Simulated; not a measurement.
## CaZnGe₂O₆: Electrostatic potentials at the O nuclei

Cell: a refined structure from the COD whose atoms were relaxed with PBE, the cell held.

Space group C2/c (No. 15); a = 10.1659, b = 9.0096, c = 5.4369 Å, β = 105.18°.

| site | Wyckoff | site symmetry | x | y | z |
| --- | --- | --- | --- | --- | --- |
| Ca | 4e | 2 | 0.5000 | 0.8051 | 0.2500 |
| Zn | 4e | 2 | 0.5000 | 0.4078 | 0.2500 |
| Ge | 8f | 1 | 0.2847 | 0.0990 | 0.2257 |
| O9 | 8f | 1 | 0.1073 | 0.0930 | 0.1343 |
| O13 | 8f | 1 | 0.3622 | 0.2640 | 0.3479 |
| O17 | 8f | 1 | 0.3611 | 0.0323 | 0.9812 |

One atom of each set is listed; the run and its k-mesh use a cell of 20 atoms with edges of 6.79, 6.79, 5.44 Å.

Level of theory: DFT, PBE, plane waves and PAW, scalar-relativistic, 420 eV cutoff, Γ-centred 3×3×4 k-points, Fermi–Dirac smearing 0.02 eV.

The potential at a nucleus is that of all electrons and the other nuclei. A higher potential binds the core electrons more strongly, so differences between sites of one element are the initial-state part of core-level shifts.

Problem. Rank the O sites by the potential at the nucleus, lowest first, and give each against the lowest.
A. O17: 2 Ge at 1.81–1.84 Å, angle 126°; also 2 Ca at 2.58–2.69 Å
B. O13: 1 Ge at 1.73 Å, 1 Zn at 2.08 Å; also 1 Ca at 2.35 Å
C. O9: 1 Ge at 1.74 Å, 2 Zn at 2.09–2.18 Å; also 1 Ca at 2.37 Å

Solution. B (0.00 V), C (0.46 V), A (1.23 V).

Cost: the run behind this (20 atoms in its input) took 1.7 min on one thread of Intel Xeon Platinum 8259CL (Skylake/Cascade Lake). Command: `dft run input.yaml --threads 1 --pin off --max-ram 3072MiB --backend cpu --events-out ev --progress --plain --runs-dir out`. The host was shared, and the program was a development build.
